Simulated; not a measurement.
**BeTe: the effect of target pressure**

Crystal: BeTe.

```
Te Be
1.0
     0.00000    2.77000    2.77000
     2.77000    0.00000    2.77000
     2.77000    2.77000    0.00000
Te Be
1 1
Direct
  0.75000 0.75000 0.75000
  0.00000 0.00000 0.00000
```

Alike in all runs:

| Property | Result |
| --- | --- |
| Program | unnamed code |
| Task | relaxation of cell and atoms |
| Functional | LDA |
| Potentials or basis | all-electron LAPW, scalar-relativistic |
| Basis error allowed | 0.001 eV/atom |
| k mesh | 8 × 8 × 8 |
| Occupations | fermi-dirac, width 0.05 eV |
| Spin | no spin polarisation |

Each run relaxes the cell or the atoms first.

```tsv
target pressure	target pressure	relaxed volume (Å³/atom)	gap on the mesh (eV)
0 GPa	-	21.43	1.79
2 GPa	2 GPa	20.81	1.72
5 GPa	5 GPa	20.01	1.61
10 GPa	10 GPa	18.95	1.46
20 GPa	20 GPa	?	?
30 GPa	30 GPa	16.29	0.98
```

Task: What does the run with target pressure 20 GPa give?

Result: Relaxed volume 17.40 Å³/atom; gap on the mesh 1.20 eV.

Worked out: In Murnaghan's law V^(-B') rises as a straight line in P. The other rows fit best with B' = 3.5, V0 = 21.42 Å³/atom and B0 = 65 GPa, which gives 17.40 Å³/atom at 20 GPa, against the run's 17.40. A parabola through the other rows of the gap on the mesh, of slope -0.0239 eV per GPa there, gives 1.19 eV, against the run's 1.20.

Caveats: spin-orbit coupling is left out, which moves the levels of the heavy elements; the volume moved by over 15 % (some runs).

A k mesh can miss the band edges.

Cost: 6 timed runs behind this (LDA cell relaxation; inputs of 2 atoms) took 20 to 32 s of wall time each (median 26 s), on one thread of Arm Neoverse V1. Launch command: `dft run input.yaml --threads 1 --pin off --max-ram 3072MiB --backend cpu --events-out ev --progress --plain --runs-dir out`. The hosts were shared, so the times are rough. The program was a development build.
